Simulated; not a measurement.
The calculation used an electronic-structure code, DFT PBE, scalar-relativistic, plane waves, PAW.

Settings: cutoff 420 eV, Γ-centred mesh 9×9×9 on the computed 4-atom cell, Gaussian smearing of 0.02 eV; no spin polarisation.

Structure with the computed forces (eV/Å) in the last three columns:

```xyz
4
Lattice="1.3859 0.8001 4.6694 -1.3859 0.8001 4.6694 0.0000 -1.6003 4.6694" Properties=species:S:1:pos:R:3:forces:R:3 pbc="T T T" pressure_GPa=12.20
Li    0.0000    0.0000    0.0000    0.0000    0.0000    0.0000
Al    0.0000    0.0000    7.0042    0.0000    0.0000    0.0000
O     0.0000    0.0000    3.3425    0.0000    0.0000    0.5390
O     0.0000    0.0000   10.6658    0.0000    0.0000   -0.5390
```

Stress tensor (GPa, compression positive):

```
12.51  0.00  0.00
 0.00 12.51  0.00
 0.00  0.00 11.58
```

Timing: the PBE single point behind this (4 atoms in its input) took 2 s on one thread (processor not recorded). The program was a development build.
